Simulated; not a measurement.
TaRu: moving Ru off its site

TaRu, P4/mmm, a = 3.053 Å, c = 3.389 Å (as given, not relaxed at this level: -1.3 GPa). The structure is a COD entry; whether it is the stable form wasn't checked. The program: r2SCAN, PAW, 500 eV, Γ-centred 16×16×14 mesh on 2 atoms, Gaussian smearing 0.15 eV; no spin polarisation.

```xyz
2
Lattice="3.0530 0.0000 0.0000 0.0000 3.0530 0.0000 0.0000 0.0000 3.3890" Properties=species:S:1:pos:R:3 pbc="T T T"
Ta    1.5265    1.5265    1.6945
Ru    0.0000    0.0000    0.0000
```

Atom 2 (Ru) moves by x along the unit vector (-0.556, -0.556, -0.617), with its periodic images; all else is held. y is the free energy of the cell over the start, F the force along the path summed over the moved atoms. Symmetry makes y even in x.

```
  x (Å) y (meV) F (eV/Å)
-0.5000    879.8      4.61
-0.2500    177.4      1.52
 0.0000      0.0      0.00
 0.1250     41.9     -0.68
 0.3125    287.8     -2.04
 0.3750        ?         ?
 0.4375    627.1     -3.52
```

Fit y = c2 x² + c4 x⁴ to the energies of the other rows, give the force constant, and predict energy and force of the missing row.

Least squares on the rows shown. y = 2573.2 x² + 3758.3 x⁴. The force constant is 2 c2 = 5.15 eV/Å² (for all images moving together, not for a lone atom). The force −dy/dx at the missing row is -2.72 eV/Å (computed -2.68). At x = 0.3750 the fit asked for gives 436.2 meV. The run gave 434.5 meV, so the fit is 1.7 meV too high, within the rms miss on the fitted rows (1.8 meV).

Spin–orbit coupling is left out, which can shift energies with elements as heavy as these.

The undisplaced Ru site is a minimum along this path: the energy rises at every displacement and the force always points back. The path runs along the body diagonal, straight at one Ta neighbour and away from the opposite one. Inversion symmetry cancels the odd terms, but the steeper repulsion on the shortened side outweighs the softer loss of bonding on the stretched side, which accounts for the positive quartic term and the stiffening at larger x. The strong restoring force probably also reflects Ta–Ru d–d bonding, since an early and a late transition metal together fill the d band to roughly half, where mainly bonding states are occupied.

Because all images move together, the curve describes a rigid shift of the Ru sublattice against Ta, and its curvature mixes the in-plane and axial stiffnesses of the tetragonal cell. It therefore argues against a polar off-centring of Ru in this direction, but doesn't test the shears or cell-doubling distortions through which martensitic alloys of this kind usually transform.

Cost: 6 of the runs behind this (r2SCAN single point; inputs of 2 atoms) took 1.8 to 2.6 min of wall time each (median 1.9 min), on one thread of Arm Neoverse V1. Launch command: `dft run input.yaml --threads 1 --pin off --max-ram 2560MiB --backend cpu --events-out ev --progress --plain --runs-dir out`. The hosts were shared, and the program was a development build.
